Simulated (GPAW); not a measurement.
# LuP (Fm-3m) in GPAW: band structure with MS2

Aim: the band structure of LuP with MS2.

Everything below comes from runs of GPAW 26.7.0. Logs are shortened: lines on timing, memory, paths and dates and some standing lists are left out, and cuts for length are marked. The log counts tension as positive stress, the text compression.

## 1. The crystal as given

Symmetry: Fm-3m, No. 225, cubic system. Conventional cell: a = 5.524 Å, b = 5.524 Å, c = 5.524 Å, α = 90.00°, β = 90.00°, γ = 90.00°. Lu (site symmetry m-3m) has 6 P at 2.76 Å as nearest neighbours. P (site symmetry m-3m) has 6 Lu at 2.76 Å as nearest neighbours.

The cell comes from a database or a generator and needn't be the stable form of this composition.

## 2. Band structure, MS2

File run.py:

```python
import spglib
from ase import Atoms
from ase.dft.bandgap import bandgap
from ase.io import read, write
from ase.units import GPa
from gpaw import GPAW, PW, setup_paths

setup_paths.insert(0, '.')

atoms = read('LuP.cif')
cell, positions, numbers = spglib.find_primitive(
    (atoms.cell[:], atoms.get_scaled_positions(), atoms.numbers), symprec=1e-4)
atoms = Atoms(numbers, cell=cell, scaled_positions=positions, pbc=True)

calc = GPAW(mode=PW(800),
            xc='MGGA_X_MS2+GGA_C_REGTPSS',
            kpts={'size': (8, 8, 8), 'gamma': False},
            occupations={'name': 'fermi-dirac', 'width': 0.05},
            setups={'Lu': 'jth', 'P': 'jth'},
            nbands=-14,
            maxiter=80,
            txt='gpaw.txt')
atoms.calc = calc
energy = atoms.get_potential_energy()
forces = atoms.get_forces()
stress = atoms.get_stress()
calc.write('gs.gpw')
write('result.traj', atoms)
print(f'Energy: {energy:.6f} eV')
print('Forces (eV/A):')
print(forces.round(4))
print('Stress (GPa):', (stress / GPa).round(3))
print('Fermi level:', round(calc.get_fermi_level(), 4), 'eV')
print(f'Gap: {bandgap(calc)[0]:.4f} eV, direct: {bandgap(calc, direct=True)[0]:.4f} eV')

path = atoms.cell.bandpath('GXWKGLUWLK,UX', npoints=60, eps=1e-4)
bs_calc = calc.fixed_density(kpts=path, symmetry='off', nbands=-24,
                             convergence={'bands': 'CBM+6.0', 'eigenstates': 1e-6}, txt='bands.txt')
bs = bs_calc.band_structure()
bs.write('bs.json')
print(f'Gap on the path: {bandgap(bs_calc)[0]:.4f} eV')
```

File LuP.cif:

```cif
data_LuP
_cell_length_a 5.52371497
_cell_length_b 5.52371497
_cell_length_c 5.52371497
_cell_angle_alpha 90.00000000
_cell_angle_beta 90.00000000
_cell_angle_gamma 90.00000000
_space_group_name_H-M_alt 'Fm-3m'
_space_group_name_Hall '-F 4 2 3'
_space_group_IT_number 225
loop_
_space_group_symop_operation_xyz
'x,y,z'
'-x,-y,-z'
'-y,x,z'
'y,-x,-z'
'-x,-y,z'
'x,y,-z'
'y,-x,z'
'-y,x,-z'
'x,-y,-z'
'-x,y,z'
'-y,-x,-z'
'y,x,z'
'-x,y,-z'
'x,-y,z'
'y,x,-z'
'-y,-x,z'
'z,x,y'
'-z,-x,-y'
'z,-y,x'
'-z,y,-x'
'z,-x,-y'
'-z,x,y'
'z,y,-x'
'-z,-y,x'
'-z,x,-y'
'z,-x,y'
'-z,-y,-x'
'z,y,x'
'-z,-x,y'
'z,x,-y'
'-z,y,x'
'z,-y,-x'
'y,z,x'
'-y,-z,-x'
'x,z,-y'
'-x,-z,y'
'-y,z,-x'
'y,-z,x'
'-x,z,y'
'x,-z,-y'
'-y,-z,x'
'y,z,-x'
'-x,-z,-y'
'x,z,y'
'y,-z,-x'
'-y,z,x'
'x,-z,y'
'-x,z,-y'
'x,y+1/2,z+1/2'
'-x,-y+1/2,-z+1/2'
'-y,x+1/2,z+1/2'
'y,-x+1/2,-z+1/2'
[... 63 lines left out ...]
'-z+1/2,y,-x+1/2'
'z+1/2,-x,-y+1/2'
'-z+1/2,x,y+1/2'
'z+1/2,y,-x+1/2'
'-z+1/2,-y,x+1/2'
'-z+1/2,x,-y+1/2'
'z+1/2,-x,y+1/2'
'-z+1/2,-y,-x+1/2'
'z+1/2,y,x+1/2'
'-z+1/2,-x,y+1/2'
'z+1/2,x,-y+1/2'
'-z+1/2,y,x+1/2'
'z+1/2,-y,-x+1/2'
'y+1/2,z,x+1/2'
'-y+1/2,-z,-x+1/2'
'x+1/2,z,-y+1/2'
'-x+1/2,-z,y+1/2'
'-y+1/2,z,-x+1/2'
'y+1/2,-z,x+1/2'
'-x+1/2,z,y+1/2'
'x+1/2,-z,-y+1/2'
'-y+1/2,-z,x+1/2'
'y+1/2,z,-x+1/2'
'-x+1/2,-z,-y+1/2'
'x+1/2,z,y+1/2'
'y+1/2,-z,-x+1/2'
'-y+1/2,z,x+1/2'
'x+1/2,-z,y+1/2'
'-x+1/2,z,-y+1/2'
'x+1/2,y+1/2,z'
'-x+1/2,-y+1/2,-z'
'-y+1/2,x+1/2,z'
'y+1/2,-x+1/2,-z'
'-x+1/2,-y+1/2,z'
'x+1/2,y+1/2,-z'
'y+1/2,-x+1/2,z'
'-y+1/2,x+1/2,-z'
'x+1/2,-y+1/2,-z'
'-x+1/2,y+1/2,z'
'-y+1/2,-x+1/2,-z'
'y+1/2,x+1/2,z'
'-x+1/2,y+1/2,-z'
'x+1/2,-y+1/2,z'
'y+1/2,x+1/2,-z'
'-y+1/2,-x+1/2,z'
'z+1/2,x+1/2,y'
'-z+1/2,-x+1/2,-y'
'z+1/2,-y+1/2,x'
'-z+1/2,y+1/2,-x'
'z+1/2,-x+1/2,-y'
'-z+1/2,x+1/2,y'
'z+1/2,y+1/2,-x'
'-z+1/2,-y+1/2,x'
'-z+1/2,x+1/2,-y'
'z+1/2,-x+1/2,y'
'-z+1/2,-y+1/2,-x'
'z+1/2,y+1/2,x'
'-z+1/2,-x+1/2,y'
'z+1/2,x+1/2,-y'
'-z+1/2,y+1/2,x'
'z+1/2,-y+1/2,-x'
'y+1/2,z+1/2,x'
'-y+1/2,-z+1/2,-x'
'x+1/2,z+1/2,-y'
'-x+1/2,-z+1/2,y'
'-y+1/2,z+1/2,-x'
'y+1/2,-z+1/2,x'
'-x+1/2,z+1/2,y'
'x+1/2,-z+1/2,-y'
'-y+1/2,-z+1/2,x'
'y+1/2,z+1/2,-x'
'-x+1/2,-z+1/2,-y'
'x+1/2,z+1/2,y'
'y+1/2,-z+1/2,-x'
'-y+1/2,z+1/2,x'
'x+1/2,-z+1/2,y'
'-x+1/2,z+1/2,-y'
loop_
_atom_site_label
_atom_site_type_symbol
_atom_site_symmetry_multiplicity
_atom_site_Wyckoff_symbol
_atom_site_fract_x
_atom_site_fract_y
_atom_site_fract_z
_atom_site_occupancy
Lu1 Lu 4 a 0.0000000000 0.0000000000 0.0000000000 1
P1 P 4 b 0.5000000000 0.0000000000 0.0000000000 1
```

Potentials or basis: JTH PAW 2.0, PBE, pw.

The run is started by

```
$ OMP_NUM_THREADS=1 python run.py
```

gpaw.txt:

```text
__  _  _
 | _ |_)|_||  |
 |__||  | ||/\| - 26.7.0

Input parameters:
  mode=PW(ecut=800.0),
  kpts=MonkhorstPack(size=(8, 8, 8), gamma=False),
  maxiter=80,
  nbands=-14,
  occupations=Occupations(name='fermi-dirac', width=0.05),
  setups={'Lu': 'jth', 'P': 'jth'},
  xc=XC(name='MGGA_X_MS2+GGA_C_REGTPSS')

Diagonalizing LCAO Hamiltonian
Converting LCAO to pw mode

                P

       Lu

Atoms  # Å, Bohr magnetons
|   | symbol |        x |        y |        z |    initial magnetic moments |
|---|--------|----------|----------|----------|-----------------------------|
| 0 |     Lu | 0.000000 | 0.000000 | 0.000000 | ( 0.0000,  0.0000,  0.0000) |
| 1 |      P | 2.761857 | 2.761857 | 2.761857 | ( 0.0000,  0.0000,  0.0000) |

Unit cell  # Å
| periodic |        x |        y |        z |  lengths |    angles |
|----------|----------|----------|----------|----------|-----------|
|      yes | 0.000000 | 2.761857 | 2.761857 | 3.905856 | 60.000000 |
|      yes | 2.761857 | 0.000000 | 2.761857 | 3.905856 | 60.000000 |
|      yes | 2.761857 | 2.761857 | 0.000000 | 3.905856 | 60.000000 |

Number of symmetries: 48
Symmetry operations  # r_c * U_cc + t_c -> r_c
|    | kind |            matrix            |
|----|------|------------------------------|
|  0 |  σ   |  1, 0, 0,  1, 0,-1,  1,-1, 0 |
|  1 |  C2  |  1, 0, 0,  1,-1, 0,  1, 0,-1 |
|  2 |  E   |  1, 0, 0,  0, 1, 0,  0, 0, 1 |
|  3 |  σ   |  1, 0, 0,  0, 0, 1,  0, 1, 0 |
|  4 |  C4  |  1, 0,-1,  1, 0, 0,  1,-1, 0 |
|  5 |  S6  |  1, 0,-1,  1,-1, 0,  1, 0, 0 |
|  6 |  σ   |  1, 0,-1,  0, 1,-1,  0, 0,-1 |
|  7 |  C3  |  1, 0,-1,  0, 0,-1,  0, 1,-1 |
|  8 |  S6  |  1,-1, 0,  1, 0, 0,  1, 0,-1 |
|  9 |  C4  |  1,-1, 0,  1, 0,-1,  1, 0, 0 |
| 10 |  C3  |  1,-1, 0,  0,-1, 1,  0,-1, 0 |
| 11 |  σ   |  1,-1, 0,  0,-1, 0,  0,-1, 1 |
| 12 |  σ   |  0, 1, 0,  1, 0, 0,  0, 0, 1 |
| 13 |  C4  |  0, 1, 0,  0, 1,-1, -1, 1, 0 |
| 14 |  C3  |  0, 1, 0,  0, 0, 1,  1, 0, 0 |
| 15 |  S6  |  0, 1, 0, -1, 1, 0,  0, 1,-1 |
| 16 |  C2  |  0, 1,-1,  1, 0,-1,  0, 0,-1 |
| 17 |  σ   |  0, 1,-1,  0, 1, 0, -1, 1, 0 |
| 18 |  S4  |  0, 1,-1,  0, 0,-1,  1, 0,-1 |
| 19 |  C4  |  0, 1,-1, -1, 1, 0,  0, 1, 0 |
| 20 |  C3  |  0, 0, 1,  1, 0, 0,  0, 1, 0 |
| 21 |  σ   |  0, 0, 1,  0, 1, 0,  1, 0, 0 |
| 22 |  S6  |  0, 0, 1,  0,-1, 1, -1, 0, 1 |
| 23 |  C4  |  0, 0, 1, -1, 0, 1,  0,-1, 1 |
| 24 |  S4  |  0, 0,-1,  1, 0,-1,  0, 1,-1 |
| 25 |  C3  |  0, 0,-1,  0, 1,-1,  1, 0,-1 |
| 26 |  C2  |  0, 0,-1,  0,-1, 0, -1, 0, 0 |
| 27 |  S6  |  0, 0,-1, -1, 0, 0,  0,-1, 0 |
| 28 |  S4  |  0,-1, 1,  1,-1, 0,  0,-1, 0 |
| 29 |  C4  |  0,-1, 1,  0, 0, 1, -1, 0, 1 |
| 30 |  C2  |  0,-1, 1,  0,-1, 0,  1,-1, 0 |
| 31 |  σ   |  0,-1, 1, -1, 0, 1,  0, 0, 1 |
| 32 |  C3  |  0,-1, 0,  1,-1, 0,  0,-1, 1 |
| 33 |  S6  |  0,-1, 0,  0, 0,-1, -1, 0, 0 |
| 34 |  S4  |  0,-1, 0,  0,-1, 1,  1,-1, 0 |
| 35 |  C2  |  0,-1, 0, -1, 0, 0,  0, 0,-1 |
| 36 |  C2  | -1, 1, 0,  0, 1, 0,  0, 1,-1 |
| 37 |  S6  | -1, 1, 0,  0, 1,-1,  0, 1, 0 |
| 38 |  S4  | -1, 1, 0, -1, 0, 1, -1, 0, 0 |
| 39 |  C3  | -1, 1, 0, -1, 0, 0, -1, 0, 1 |
| 40 |  S6  | -1, 0, 1,  0, 0, 1,  0,-1, 1 |
| 41 |  C2  | -1, 0, 1,  0,-1, 1,  0, 0, 1 |
| 42 |  C3  | -1, 0, 1, -1, 1, 0, -1, 0, 0 |
| 43 |  S4  | -1, 0, 1, -1, 0, 0, -1, 1, 0 |
| 44 |  C2  | -1, 0, 0,  0, 0,-1,  0,-1, 0 |
| 45 |  i   | -1, 0, 0,  0,-1, 0,  0, 0,-1 |
| 46 |  σ   | -1, 0, 0, -1, 1, 0, -1, 0, 1 |
| 47 |  C2  | -1, 0, 0, -1, 0, 1, -1, 1, 0 |

BZ-sampling:
  Number of BZ points: 512
  Number of IBZ points: 60

  Your k-points are not as symmetric as your crystal!

  Monkhorst-Pack size: [8, 8, 8]
  Monkhorst-Pack shift: [0, 0, 0]

K-points  # in reciprocal-cell coordinates
|     |                                coordinates |     weight |
|-----|--------------------------------------------|------------|
|   0 | (  0.06250000,   0.06250000,  -0.06250000) | 0.01171875 |
|   1 | (  0.06250000,   0.06250000,   0.06250000) | 0.00390625 |
|   2 | (  0.18750000,  -0.06250000,  -0.06250000) | 0.01171875 |
|   3 | (  0.18750000,   0.06250000,  -0.18750000) | 0.02343750 |
|   4 | (  0.18750000,   0.06250000,  -0.06250000) | 0.02343750 |
|   5 | (  0.18750000,   0.06250000,   0.06250000) | 0.01171875 |
|   6 | (  0.18750000,   0.18750000,  -0.18750000) | 0.01171875 |
|   7 | (  0.18750000,   0.18750000,  -0.06250000) | 0.01171875 |
|   8 | (  0.18750000,   0.18750000,   0.06250000) | 0.01171875 |
|   9 | (  0.18750000,   0.18750000,   0.18750000) | 0.00390625 |
| ... |                                            |            |
|  59 | (  0.43750000,   0.43750000,   0.43750000) | 0.00390625 |

Plane wave coefficients: 2184
Cutoff: 800.0 eV

Spin-components: 1 (collinear spins)
Bands:           29
Projectors:      12
Spin-degeneracy: 2
Datatype:        complex128

Density:
  Valence electrons: 30.0
  Components: 1
  Grid points: [27 27 27]
  Charge: 0.0  # |e|

Potential:
  Grid points: [27 27 27]

species:
  Lu:
    name:    Lutetium
    Z:       71.0
    valence: 25
    core:    46
    charge:  0.0  # [|e|]
    compensation charges:
      type: sinc
      rc: 1.22  # [Å]
      lmax: 2
    cutoffs:
      filter: 1.33  # [Å]
      core: 1.59  # [Å]
    projectors
    | kind |    occ | energy [eV] | rcut [Å] |
    |------|--------|-------------|----------|
    |   5s |  2.000 |     -61.059 |    0.785 |
    |   6s |  2.000 |      -4.659 |    0.785 |
    |   5p |  6.000 |     -31.662 |    1.327 |
    |    p |        |      47.620 |    1.327 |
    |   5d |  1.000 |      -1.750 |    1.327 |
    |    d |        |      20.409 |    1.327 |
    |   4f | 14.000 |      -9.624 |    1.111 |
    |    f |        |      57.144 |    1.111 |

    Using partial waves for Lu as LCAO basis

  P:
    name:    Phosphorus
    Z:       15.0
    valence: 5
    core:    10
    charge:  0.0  # [|e|]
    compensation charges:
      type: sinc
      rc: 0.85  # [Å]
      lmax: 2
    cutoffs:
      filter: 0.85  # [Å]
      core: 1.86  # [Å]
    projectors
    | kind |    occ | energy [eV] | rcut [Å] |
    |------|--------|-------------|----------|
    |   3s |  2.000 |     -13.969 |    0.851 |
    |    s |        |      40.817 |    0.851 |
    |   3p |  3.000 |      -5.507 |    0.851 |
    |    p |        |      40.817 |    0.851 |

    Using partial waves for P as LCAO basis

Reference energy: -405592.419809  # eV

eigensolver:
  PPCG
  Converge bands: occupied
  niter=2

density mixing:
  MSR1-Mixer
  Pratt-step length: 0.05
  Maximum mixing coefficient: 0.75
  Old densities: 10
  SVD Regularization: 0.005
  Good broyden scale: 1.0
  Trust region scale: 1.0
  Backstep threshold: 4.0
  History deletion threshold: 6.0
  Fourier metric: weight=20.0, sigma=0.015

occupation numbers:
  Fermi-Dirac:
    width: 0.0500  # eV

poisson solver:
  ecut: 6400.0  # eV

xc functional:
  name: MGGA_X_MS2+GGA_C_REGTPSS with 2 nearest neighbor stencil

convergence criteria:
- Maximum [total energy] change in last 3 cyles: 0.0005 eV / valence electron
- Maximum integral of absolute [dens]ity change: 0.0001 electrons / valence electron
- Maximum integral of absolute [eigenst]ate change: 4e-08 eV^2 / valence electron
maximum number of iterations: 80

SCF iterations
|iter     | |      energy | eigst |  dens |
|---------|-|-------------|-------|-------|
|iter:   1| | -277.336405 | +1.63 |       |
|iter:   2| | -176.668224 | +0.35 | -0.11 |
|iter:   3| |   -9.920405 | +0.60 | -0.20 |
|iter:   4| |    6.131728 | -0.23 | -0.63 |
|iter:   5| |    8.611614 | -0.78 | -1.02 |
|iter:   6| |    8.491127 | -1.72 | -1.32 |
|iter:   7| |    8.249630 | -1.43 | -1.66 |
|iter:   8| |    8.421257 | -1.86 | -1.89 |
|iter:   9| |    8.430636 | -3.79 | -2.30 |
|iter:  10| |    8.430619c| -3.82 | -2.82 |
|iter:  11| |    8.430586c| -4.99 | -3.19 |
|iter:  12| |    8.430623c| -5.28 | -3.62 |
|iter:  13| |    8.430623c| -7.26 | -4.51c|
|iter:  14| |    8.430624c| -7.49c| -4.81c|

Converged in 14 steps
Energy contributions relative to reference atoms: (reference = -405592.419809)

Energy contributions:
  Kinetic:           0.029123
  Coulomb:          -0.504434
  Zero:             -0.083025
  External:          0.000000
  Xc:                8.990151
  Entropy:          -0.002384
  Spinorbit:         0.000000
  ----------------------------
  Free energy:       8.429432
  Extrapolated:      8.430624

dipole moment: (-31.588741, -31.588741, -31.588741)  # |e|*Ang

Fermi level: 6.018
Eigenvalues  # (at kpt = [0.062, 0.062, -0.062])
| band index |      eig [eV] | occ [0-2] |
|------------|---------------|-----------|
|          0 |       -49.781 |     2.000 |
|        ... |               |           |
|          7 |         1.574 |     2.000 |
|          8 |         1.626 |     2.000 |
|          9 |         1.674 |     2.000 |
|         10 |         1.676 |     2.000 |
|         11 |         1.679 |     2.000 |
|         12 |         5.170 |     2.000 |
[... 8 lines left out ...]
|         21 |        16.094 |     0.000 |
|         22 |        19.254 |     0.000 |
|        ... |               |           |
|         28 |        25.774 |     0.000 |

No gap
No difference between direct/indirect transitions

Forces  # eV/Ang
|        x |        y |        z |
|----------|----------|----------|
| -0.00000 | -0.00000 | -0.00000 |  # Lu   0
|  0.00000 |  0.00000 |  0.00000 |  # P    1

Stress tensor  # eV/Ang^3
|        x |         y |         z |
|----------|-----------|-----------|
| 0.013018 |  0.000000 |  0.000000 |
| 0.000000 |  0.013018 | -0.000000 |
| 0.000000 | -0.000000 |  0.013018 |

# Writing to gs.gpw (mode='')
```

Run time: 10 min. Hardware: 1 thread of Arm Neoverse V1, shared host; peak memory 1.1 GiB.

What came out:

* Free energy: 8.4294 eV
* Pressure: -2.1 GPa
* Band gap along the path: none (metal or under the smearing width)

Levels at the corners of the path, in eV from the Fermi level:
```tsv
point	band 13	band 14	band 15	band 16	band 17	band 18
Γ	0.58	0.58	0.58	1.72	1.72	1.72
X	-3.40	-0.91	-0.91	-0.47	3.54	3.92
W	-2.89	-2.89	-2.75	3.40	3.40	3.83
K	-3.24	-3.18	-1.66	1.57	4.80	5.13
Γ	0.58	0.58	0.58	1.72	1.72	1.72
L	-4.33	-2.28	-2.28	4.42	4.86	4.86
U	-3.24	-3.18	-1.66	1.57	4.80	5.13
W	-2.89	-2.89	-2.75	3.40	3.40	3.83
L	-4.33	-2.28	-2.28	4.42	4.86	4.86
K	-3.24	-3.18	-1.66	1.57	4.80	5.13
U	-3.24	-3.18	-1.66	1.57	4.80	5.13
X	-3.40	-0.91	-0.91	-0.47	3.54	3.92
```

Caveat: one-centre terms of the f shell are cut off; the program truncates these outside data sets; the PAW data sets were made with another functional, which shifts forces and pressure a little; spin-orbit coupling is left out, which moves the levels of the heavy elements.
